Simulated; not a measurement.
CH3NH2 on the (110) surface of InSb, space group F-43m (No. 216) (top face towards +c; held atoms: 1, 2, 3, 4), one molecule per 62.3 Å². Starting structure (flat, lowest atom H over a top Sb site; the molecule's atoms stand last):

```yaml
crystal:
  lattice:
    - [9.38309, 0.00000, 0.00000]
    - [0.00000, 6.63485, 0.00000]
    - [0.00000, 0.00000, 24.21435]
  atoms:
    - { symbol: In, position: [0.25000, 0.50000, 0.33038] }
    - { symbol: In, position: [0.75000, 0.50000, 0.33038] }
    - { symbol: Sb, position: [0.50000, 0.25000, 0.33038] }
    - { symbol: Sb, position: [0.00000, 0.25000, 0.33038] }
    - { symbol: In, position: [0.50000, 0.06917, 0.43864] }
    - { symbol: In, position: [0.00000, 0.06917, 0.43864] }
    - { symbol: Sb, position: [0.75000, 0.81677, 0.41658] }
    - { symbol: Sb, position: [0.25000, 0.81677, 0.41658] }
    - { symbol: In, position: [0.75000, 0.49493, 0.49720] }
    - { symbol: In, position: [0.25000, 0.49493, 0.49720] }
    - { symbol: Sb, position: [0.00000, 0.29838, 0.53927] }
    - { symbol: Sb, position: [0.50000, 0.29838, 0.53927] }
    - { symbol: C, position: [0.99503, 0.28359, 0.67789] }
    - { symbol: N, position: [0.93058, 0.09187, 0.69315] }
    - { symbol: H, position: [0.10456, 0.29255, 0.69507] }
    - { symbol: H, position: [0.93080, 0.40940, 0.69507] }
    - { symbol: H, position: [0.00000, 0.29838, 0.63219] }
    - { symbol: H, position: [0.99107, 0.97710, 0.67507] }
    - { symbol: H, position: [0.82944, 0.08578, 0.67507] }
```

Level of theory: DFT PBE, scalar-relativistic, plane waves, PAW. Plane waves to 420 eV, a k mesh through Γ of 2×3×1 on the computed 19-atom cell and Gaussian smearing (0.10 eV); no spin polarisation. A dipole correction removes the field between periodic images along c.

E_ads is per molecule, from the clean relaxed slab and the free relaxed molecule; negative means bound; no zero-point or thermal terms, forces under 0.04 eV/Å, and the free molecule is spin-polarised where open-shell. Heights count from the highest slab atom.

**Question.** How strongly does it adsorb?

**Answer.** -0.80 eV.

**Question.** Does the molecule survive, and how close does it come to the surface?

**Answer.** It stays whole. Its lowest atom lies 0.53 Å over the highest slab atom; shortest contacts N–In 2.42 Å.

**Question.** How does the dipole along +c change?

**Answer.** The dipole changes by +0.268 e·Å a cell.

Each end is the local minimum that its start leads to. This functional has no dispersion correction, so weak binding is underestimated.

Wall-clock times, where recorded: PBE single point (3 runs, 7 to 19 atoms), 4.7 to 32 s each on 4 threads; PBE cell relaxation (2 atoms), 53 s on one thread; PBE relaxation (5 runs, 7 to 19 atoms), 15 s to 37 min each on 4 threads. They ran on Arm Neoverse V1 or Arm Neoverse V2. Launch command of the longest: `dft run input.yaml --threads 4 --pin off --max-ram 10240MiB --backend cpu --events-out ev --progress --plain --runs-dir out`. This isn't a like-for-like benchmark. The hosts were shared, so the times are rough. The program was a development build.
